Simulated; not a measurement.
CaC2 (Immm) from a database structure, relaxed with r2SCAN, was run under altered settings. All numbers are computed, without spin polarisation but where a row says otherwise.

```xyz
6
Lattice="4.8703 0.0000 0.0000 0.0000 5.3299 0.0000 0.0000 0.0000 3.7792" Properties=species:S:1:pos:R:3 pbc="T T T"
Ca    0.0000    0.0000    0.0000
Ca    2.4351    2.6650    1.8896
C     4.2460    2.6650    0.0000
C     3.0595    0.0000    1.8896
C     1.8108    5.3299    1.8896
C     0.6243    2.6650    0.0000
```

The base run's other keys:
```yaml
kpoints:
  mp_grid: { grid: [2, 2, 4] }
hamiltonian:
  xc: hse06
scf:
  occupations: { method: fixed }
  n_extra_bands: 5
```

It takes 14 iterations with 1921 plane waves at 420 eV and 12 k points, and leaves a mean stress of -0.01 GPa. The gap over this mesh is 3.783 eV. It ran on 4 threads of Intel(R) Xeon(R) Processor @ 2.50GHz (Skylake/Cascade Lake), on a shared host.

Outcomes, with energy and stress as changes against the base:
```
                   setting    outcome  ΔF (meV/atom)  Δ mean stress (GPa)  gap on the mesh (eV)  iterations  wall time
   hamiltonian.xc: lc_wpbe  converged              –                 -1.4                 9.172          16       36 s
scf.occupations: cold 0.05  converged            0.0                  0.0                 3.783          14       29 s
```
A dash marks a value that wasn't obtained or can't be compared. Stress is positive in compression. The base took 35 s. The base's mesh is coarse for a hybrid, so its own values aren't converged.

- hamiltonian.xc: lc_wpbe. The mean stress moves by -1.4 GPa (single components by up to 3.6) and the gap on the mesh by +5.390 eV (to 9.172). It's another functional on the same cell, so totals aren't comparable.

Within 1 meV an atom, 0.1 GPa and 0.005 eV of the base stay: scf.occupations: cold 0.05.

The stress of a hybrid is loosely converged in these runs.

The meshes of the hybrids are coarse, so their gaps aren't converged to the digits shown.
